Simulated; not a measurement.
# InS: maximally localised Wannier functions, part 3 of 4

Aim: build maximally localised Wannier functions for InS from several sets of trial orbitals, and check spreads and centres, and how well the models interpolate the bands. Plan: PBE, anion s p, 4×2×4; PBE, anion s p, 6×2×6; PBE, anion p, 4×2×4; PBE, all s p, disentangled, 4×2×4; r2SCAN, anion s p, 4×2×4; r2SCAN, anion p, 4×2×4 (level, trial orbitals, Wannier mesh).

Plane waves, PAW; no spin-orbit coupling unless a run is so named. The steps go on from the part before.

**5. PBE, all s p, disentangled, 4×2×4**

Contents of input.yaml:

```yaml
crystal:
  lattice:
    - [4.69768125, 0.0, 0.0]
    - [0.0, 10.6714533214, 0.0]
    - [0.0, 0.0, 3.9643787862]
  atoms:
    - { symbol: In, position: [0.1236337435, 0.1193726579, 0.0] }
    - { symbol: In, position: [0.8763662565, 0.8806273421, 0.0] }
    - { symbol: In, position: [0.6236337435, 0.3806273421, 0.5] }
    - { symbol: In, position: [0.3763662565, 0.6193726579, 0.5] }
    - { symbol: S, position: [0.9580416122, 0.3444854217, 0.0] }
    - { symbol: S, position: [0.0419583878, 0.6555145783, 0.0] }
    - { symbol: S, position: [0.4580416122, 0.1555145783, 0.5] }
    - { symbol: S, position: [0.5419583878, 0.8444854217, 0.5] }
kpoints:
  mp_grid: { grid: [4, 2, 6] }
  band_path:
    path:
      - [[0.0, 0.0, 0.0], [0.5, 2.700926646797e-33, 1.820868273779e-33], [0.5, 0.5, 1.795433426558e-33], [-5.115222123115e-51, 0.5, -2.543484722098e-35], [0.0, 0.0, 0.0], [-2.611257166807e-49, 3.579722762597e-51, 0.5], [0.5, 2.700926646797e-33, 0.5], [0.5, 0.5, 0.5], [-2.611257166807e-49, 0.5, 0.5], [-2.611257166807e-49, 3.579722762597e-51, 0.5]]
      - [[0.5, 2.700926646797e-33, 1.820868273779e-33], [0.5, 2.700926646797e-33, 0.5]]
      - [[-5.115222123115e-51, 0.5, -2.543484722098e-35], [-2.611257166807e-49, 0.5, 0.5]]
      - [[0.5, 0.5, 1.795433426558e-33], [0.5, 0.5, 0.5]]
    npoints: 10
hamiltonian:
  xc: pbe
scf:
  occupations: { method: fixed }
  n_extra_bands: 32
output:
  forces: false
  stress: false
  eigenvalues: true
  wannier:
    kmesh: [4, 2, 4]
    projections:
      - { species: S, l: s, shell: 3 }
      - { species: S, l: p, shell: 3 }
      - { species: In, l: s, shell: 5 }
      - { species: In, l: p, shell: 5 }
    minimise: true
    write_hr: true
    conv_tol: 1.0e-08
    max_iter: 3000
    disentanglement: { window: [-19.45, 24.3], frozen_window: [-1.45, 9.8] }
```

Run with:

```bash
$ dft run input.yaml --threads 4 --pin off --max-ram 5529MiB --backend cpu --events-out ev --progress --plain --runs-dir out
```

The program printed:

```text
Warning: RAYON_NUM_THREADS=4 ignored (pool sized by the plan → 4); use --threads N
scf.n_extra_bands = 32 over 38 filled bands (N_el = 76.0): the run solves 70 bands
Engine: dft, aarch64-unknown-linux-gnu
Pseudopotentials: kind: paw
Pseudopotential: In, paw, valence charge 13, recommended cutoff 420 eV (normal), In.paw
Pseudopotential: S, paw, valence charge 6, recommended cutoff 420 eV (normal), S.paw
Functional definition: PBE
  parameter kappa = 0.804
  parameter beta = 0.06672455060314922
  exchange = pbe_x(kappa = kappa, mu = beta*pi^2/3)
  correlation = pbe_c(beta = beta)
Crystal: 8 atoms, lattice volume = 198.739 Å³
Basis set: ecut = 420 eV, 3925 PW (Γ)
Bands: 70, of which v1, the nominal top of the filled ones, is band 38 counted from 1 (37 counted from 0)
Symmetry: 8 space group operations
Space group: Pnnm (ITA 58), of the structure as read, at distance tolerance 5.8e-5 Å
k-points: 24 of 48
Non-local potential: In, projectors of the file, l = 0: 2, l = 1: 2, l = 2: 2, l = 3: 2
Non-local potential: S, projectors of the file, l = 0: 2, l = 1: 2, l = 2: 2
PAW form: soft (Blöchl's): semilocal exchange-correlation on the pseudo side does not see the compensation charge
PAW one-centre angular grid: In, 590 points (default); XC on 64 Gauss nodes
PAW one-centre angular grid: S, 110 points (default); XC on 64 Gauss nodes
Initial density: superposition of atomic densities (neutral atoms: chi_scale 0, normalization atom), corrected by the library's trained network
Initial wavefunctions: pseudopotential atomic-orbital guess
Functional: x = pbe(κ = 0.804, μ = 0.2195149727645171), c = pbe(β = 0.06672455060314922)
SCF iter   1: F=—  HF=-26003.707686 eV  |F-HF|=—  |Δ(HF+E_count)|=         —  Δρ=1.79e-3  dr2=1.36e-2  ethr=1.77e-3  ⟨swp⟩=4.9  Hψ=5717  notcnv=0  defer=711
preconditioner: auto → Resta (q_TF=auto, 2.324 Å⁻¹)  ε∞=2.6  [insulator: Δε(μ)=1.742 eV  Ē_g=18.232 eV  n_scr=42 (ndim 8)  ℏωp=23.0 eV  f_vac=0.000  ε∞_Penn≈2.6]
SCF iter   2: F=—  HF=-26003.699637 eV  |F-HF|=—  |Δ(HF+E_count)|=   8.05e-3  Δρ=8.60e-4  dr2=1.00e-3  ethr=1.79e-5  ⟨swp⟩=2.0  Hψ=2904  notcnv=0  defer=720
SCF iter   3: F=—  HF=-26003.699852 eV  |F-HF|=—  |Δ(HF+E_count)|=   2.15e-4  Δρ=3.45e-4  dr2=1.80e-4  ethr=1.32e-6  ⟨swp⟩=2.8  Hψ=2044  notcnv=0  defer=720
SCF iter   4: F=—  HF=-26003.700024 eV  |F-HF|=—  |Δ(HF+E_count)|=   1.72e-4  Δρ=8.49e-5  dr2=1.45e-5  ethr=2.36e-7  ⟨swp⟩=2.0  Hψ=1425  notcnv=0  defer=707
SCF iter   5: F=—  HF=-26003.700043 eV  |F-HF|=—  |Δ(HF+E_count)|=   1.85e-5  Δρ=1.81e-5  dr2=6.65e-7  ethr=1.91e-8  ⟨swp⟩=2.0  Hψ=1481  notcnv=0  defer=621
SCF iter   6: F=-26003.700044 eV  HF=-26003.700044 eV  |F-HF|=2.12e-8  |Δ(HF+E_count)|=   7.75e-7  Δρ=5.65e-6  dr2=8.70e-8  ethr=1.32e-10  ⟨swp⟩=14.5  Hψ=11325  notcnv=0
SCF 1 converged in 6 iterations: F = -26003.700044 eV  dr2 = 8.70e-8
NSCF: frozen V_eff on 124 k-points
NSCF: frozen V_eff on 20 k-points
the Wannier pass solved 20 of the 32 points of its mesh, and has the states at the others by symmetry: states obtained by the crystal's operations at points that were solved too leave a residual of 2.94e-13 eV (read by the count's bands and the next), within 1.67e-5 eV
NSCF: frozen V_eff on 20 k-points
the Wannier pass solved 20 of the 32 points of its mesh, and has the states at the others by symmetry: states obtained by the crystal's operations at points that were solved too leave a residual of 4.01e-13 eV (read by the count's bands and the next), within 1.67e-5 eV
SCF converged after 6 iterations
Free energy (F): -26003.700044 eV
Harris-Foulkes:  -26003.700044 eV  (|F-HF|=2.12e-8)
Internal energy: -26003.700044 eV  (E = F + TS)
E sigma→0 (E₀):  -26003.700044 eV
Fermi energy:    6.545199 eV
--- Per-component energies (eV) ---
  E_band       = -218.775217
  E_kinetic    = 1397.456120
  E_local      = -5626.085453  (includes V_loc(G=0)·N_el)
  E_nonlocal   = 1584.667544
  E_hartree    = 2203.372909
  E_xc         = -1248.081186
  E_vxc        = -744.926503  (∫ρ·V_xc dr)
  E_paw        = -19023.251093  (= ΣΔE_a)
  E_vpaw       = -1236.636663  (= ΣTr[D̂ρ^β])
  E_aug_tail   = 0.000111  (compensation charges beyond the density's cutoff)
  E_ewald      = -5291.778995
  E_smearing   = -0.000000  (= −TS)
  E_closure    = 0.000000  (closes the sum)
  Σ components = -26003.700044   (vs F -26003.700044, Δ=0.00e0)
--- Band table (eV; the first three rows and the last of 24) ---
  k-point 0: bands = ["-7.6431", "-7.6306", "-7.4548", "-7.3486", "-7.2986", "-7.2809", "-7.2697", "-7.2293", "-7.2190", "-7.2150", "-7.2003", "-7.1955", "-7.1539", "-7.1524", "-7.1500", "-7.0675", "-7.0357", "-6.9928", "-6.9391", "-6.9015", "-6.2903", "-5.9707", "-4.7151", "-4.2632", "0.9221", "2.0916", "2.6652", "3.2203", "3.9727", "4.0952", "4.2096", "4.5801", "4.8438", "4.8577", "5.3587", "5.7686", "5.8516", "6.3155", "8.3038", "9.4932", "10.0681", "10.5054", "10.7269", "11.0739", "11.3731", "12.0078", "12.1936", "12.9206", "13.4421", "13.6773", "14.4408", "15.4024", "15.5446", "15.5609", "15.5800", "15.6576", "16.1514", "16.7028", "16.7492", "16.7704", "16.8456", "17.0074", "17.0078", "17.3991", "18.5082", "18.6200", "19.0071", "19.0224", "19.6853", "19.9693"]
  k-point 1: bands = ["-7.6344", "-7.6210", "-7.4459", "-7.3733", "-7.3641", "-7.3321", "-7.2767", "-7.2601", "-7.2342", "-7.2045", "-7.1810", "-7.1673", "-7.1654", "-7.1632", "-7.1314", "-7.0626", "-7.0410", "-7.0230", "-6.9271", "-6.8855", "-6.0508", "-5.7487", "-4.6570", "-4.2403", "0.7682", "1.9506", "2.5823", "2.9596", "3.7763", "3.9591", "4.1634", "4.2160", "4.6279", "5.1232", "5.2907", "5.6884", "5.9125", "6.1630", "8.8061", "9.5551", "10.4190", "10.6728", "10.9188", "11.0928", "11.1401", "11.8587", "12.3671", "12.5403", "12.9966", "13.4507", "14.2374", "14.3033", "14.5249", "15.0483", "15.1391", "15.1566", "15.7771", "16.6893", "16.9151", "17.2918", "17.5044", "17.5576", "18.1635", "18.4595", "18.8984", "19.2587", "19.3417", "19.7673", "19.9794", "20.0755"]
  k-point 2: bands = ["-7.6185", "-7.5956", "-7.5023", "-7.4537", "-7.4304", "-7.4051", "-7.2808", "-7.2629", "-7.2265", "-7.1921", "-7.1778", "-7.1767", "-7.1482", "-7.1304", "-7.1035", "-7.0669", "-7.0521", "-7.0503", "-6.8987", "-6.8715", "-5.5002", "-5.2222", "-4.6269", "-4.2961", "0.4569", "1.4959", "1.6561", "2.6795", "3.4303", "3.9196", "4.1533", "4.6050", "4.6461", "5.2336", "5.4582", "5.6745", "5.7476", "5.9377", "9.0258", "9.5138", "9.6545", "10.2525", "10.3485", "11.1354", "11.2984", "11.8117", "12.0129", "12.1843", "12.7800", "13.3255", "13.8587", "13.9472", "14.6689", "14.8501", "15.6054", "15.6468", "15.6590", "16.5331", "16.9284", "17.1234", "17.7318", "17.8946", "18.6666", "19.3617", "19.5322", "19.7393", "20.2024", "20.2897", "21.0952", "21.2429"]
  k-point 23: bands = ["-7.6250", "-7.6250", "-7.6071", "-7.6071", "-7.4156", "-7.4156", "-7.2912", "-7.2912", "-7.1961", "-7.1961", "-7.1630", "-7.1630", "-7.1191", "-7.1191", "-7.0729", "-7.0729", "-7.0474", "-7.0474", "-6.8773", "-6.8773", "-4.6941", "-4.6941", "-4.4946", "-4.4946", "1.2464", "1.2464", "1.4087", "1.4087", "3.4419", "3.4419", "3.5837", "3.5837", "4.3795", "4.3795", "4.4921", "4.4921", "6.0368", "6.0368", "8.5602", "8.5602", "10.6740", "10.6740", "10.7035", "10.7035", "13.0529", "13.0529", "13.9726", "13.9726", "14.3013", "14.3013", "14.6281", "14.6281", "15.4434", "15.4434", "16.4489", "16.4489", "16.7951", "16.7951", "16.9596", "16.9596", "18.3919", "18.3919", "18.6911", "18.6911", "19.6831", "19.6831", "19.9063", "19.9063", "20.8852", "20.8852"]
Wannier search: line search 1 of at most 3000: gauge-dependent spread (as the search counts it) 20.4518312 Å², largest recent change 7.1e0 Å² and fall left 3.9e-2 Å² against conv_tol 1.0e-8 Å², 0 stops escaped
```

Run time: 39 s. Hardware: 4 threads of Arm Neoverse V2, shared host; peak memory 1 GiB.

The windows are typed on the program's own energy scale, on which the last band filled by count tops at 6.71 eV.

The head of wannier.spreads.toml:

```toml
omega_i_ang2 = 44.612196717713914
omega_d_ang2 = 0.029967052728104678
omega_od_ang2 = 7.216117344246285
omega_total_ang2 = 51.8582811146883
least_projectability = 0.7810780094815464
b_vectors_match_mmn = true
n_iter = 39
converged = true
rejected_fitted_steps = 2
dis_converged = true
dis_n_iter = 264
dis_n_moved = 0
dis_level_miss = 0.006590252483540518
```

The functions (centres in Å, on-site energies from the top of the filled bands):

```
 n       x       y       z  spread (Å²)  on-site (eV)  nearest atoms  distance (Å)
 1   4.285   4.154   0.000        1.269        -2.580             S5          0.52
 2   0.413   6.517   0.000        1.269        -2.580             S6          0.52
 3   1.936   1.182   1.982        1.269        -2.580             S7          0.52
 4   2.762   9.490   1.982        1.269        -2.580             S8          0.52
 5   4.800   3.627   0.424        1.250        -2.552             S5          0.52
 6   4.800   3.627  -0.424        1.250        -2.552             S5          0.52
 7   4.112   3.316   0.000        1.443        -3.772             S5          0.53
 8  -0.102   7.044   0.424        1.250        -2.552             S6          0.52
 9  -0.102   7.044  -0.424        1.250        -2.552             S6          0.52
10   0.585   7.355   0.000        1.443        -3.772             S6          0.53
11   2.451   1.709   1.558        1.250        -2.552             S7          0.52
12   2.451   1.709   2.406        1.250        -2.552             S7          0.52
13   1.763   2.019   1.982        1.443        -3.772             S7          0.53
14   2.247   8.963   2.406        1.250        -2.552             S8          0.52
15   2.247   8.963   1.558        1.250        -2.552             S8          0.52
16   2.934   8.652   1.982        1.443        -3.772             S8          0.53
17   1.062   0.620   0.000        1.897         2.528            In1          0.81
18   3.636  10.052   0.000        1.897         2.528            In2          0.81
19   3.411   4.716   1.982        1.897         2.528            In3          0.81
20   1.287   5.955   1.982        1.897         2.528            In4          0.81
21   0.061   1.277  -0.682        1.937         2.369            In1          0.86
22   0.061   1.277   0.682        1.937         2.369            In1          0.86
23   1.057   1.944   0.000        1.981         2.755            In1          0.82
24   4.636   9.395   0.682        1.937         2.369            In2          0.86
```
(8 more functions)

The largest hoppings ⟨m, 0|H|n, R⟩, one of each Hermitian pair (signs follow the phases of the functions):

```csv
m,n,R,distance (Å),t (eV)
2,10,0 0 0,0.86,-2.667
4,16,0 0 0,0.86,2.667
3,13,0 0 0,0.86,-2.667
1,7,0 0 0,0.86,2.667
12,13,0 0 0,0.87,2.561
15,16,0 0 0,0.87,2.561
5,7,0 0 0,0.87,-2.561
9,10,0 0 0,0.87,-2.561
```

Interpolated bands at the corners of the path, eV from the top of the filled bands (the lowest 24 left out):

```csv
point,e25,e26,e27,e28,e29,e30,e31,e32
Γ,5.05,5.49,7.05,7.12,7.21,7.26,9.14,10.36
X,4.88,4.88,6.67,6.67,7.13,7.13,8.69,8.69
S,4.89,4.89,7.13,7.13,7.18,7.18,8.57,8.57
Y,5.95,5.95,6.33,6.33,8.51,8.51,8.96,8.96
Γ,5.05,5.49,7.05,7.12,7.21,7.26,9.14,10.36
Z,4.97,4.97,5.86,5.86,6.61,6.61,9.38,9.38
U,5.61,5.61,7.32,7.32,8.90,8.90,9.35,9.35
R,6.54,6.54,7.52,7.52,8.73,8.73,9.42,9.42
T,4.71,4.71,6.06,6.06,6.89,6.89,9.23,9.23
Z,4.97,4.97,5.86,5.86,6.61,6.61,9.38,9.38
X,4.88,4.88,6.67,6.67,7.13,7.13,8.69,8.69
U,5.61,5.61,7.32,7.32,8.90,8.90,9.35,9.35
Y,5.95,5.95,6.33,6.33,8.51,8.51,8.96,8.96
T,4.71,4.71,6.06,6.06,6.89,6.89,9.23,9.23
S,4.89,4.89,7.13,7.13,7.18,7.18,8.57,8.57
R,6.54,6.54,7.52,7.52,8.73,8.73,9.42,9.42
```

Along the path each interpolated band stays within 0.18, 0.18, 0.09, 0.09, 0.01, 0.01, 0.01, 0.01, 0.05, 0.09, 0.05, 0.05 and so on, 0.96 at most for the rest, eV of the nearest computed level, from the lowest band up; bands outside the frozen window needn't match, and between the mesh's points a coarse mesh lets the others stray too.

[end of part 3 of 4]
